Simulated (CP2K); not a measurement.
## AlAs under changes of volume

One of the cells (22.675 Å³/atom); the others are scaled copies at fixed shape and fractional positions:

```xyz
2
Lattice="4.0028 0.0000 0.0000 2.0014 3.4665 0.0000 2.0014 1.1555 3.2683" Properties=species:S:1:pos:R:3 pbc="T T T"
As    6.0042    3.4665    2.4512
Al    0.0000    0.0000    0.0000
```

```yaml
Program: CP2K 2026.2
Functional: LDA
Potentials_or_basis: GTH_POTENTIALS As GTH-PADE-q5, Al GTH-PADE-q3; TZVP-MOLOPT-PBE-GTH basis
Density_cutoff: 6123 eV
k_mesh: 8 × 8 × 8
Occupations: fermi-dirac, width 0.0259 eV
Spin: no spin polarisation
```

| volume (Å³/atom) | energy over the lowest point (meV/atom) | pressure (GPa) | gap on the mesh (eV) |
| --- | --- | --- | --- |
| 21.314 | 9.04 | 3.4 | 1.30 |
| 21.768 | 2.11 | 1.6 | 1.34 |
| 22.221 | 0.00 | 0.0 | 1.37 |
| 22.675 | 2.22 | -1.5 | 1.41 |
| 23.128 | 8.33 | -2.8 | 1.44 |
| 23.582 | ? | ? | ? |
| 24.035 | 30.69 | -5.0 | 1.46 |

**Question.** What does the run at 23.582 Å³/atom give?

**Answer.** Energy over the lowest point 17.93 meV/atom; pressure -4.0 GPa; gap on the mesh 1.47 eV.

Worked out: A Birch-Murnaghan fit of order 3 (a polynomial in V^(-2/3)) to the other rows has its minimum at 22.21 Å³/atom with B0 = V·E''(V) = 75 GPa and B' = 4.2. It gives 17.95 meV/atom at 23.582 Å³/atom, against the run's 17.93, and -dE/dV = -4.0 GPa, against -4.0. A parabola through the other rows of the gap, of slope 0.787 eV per unit of ln V there, gives 1.45 eV, against the run's 1.47.

Energies are extrapolated to zero smearing.

Caveats: the basis of atomic orbitals isn't converged, which shifts pressures, moduli and gaps.

A mesh can miss the band edges. Spin-orbit coupling on As is left out.

Time and hardware: 7 timed runs behind this (LDA single point; inputs of 2 atoms) needed 9.4 to 13 s of wall time each (median 11 s), on 2 threads of Arm Neoverse V2. Launch command: `OMP_NUM_THREADS=2 cp2k.psmp -i alas_eos.inp -o alas_eos.out`. The hosts were shared, so the times are rough.
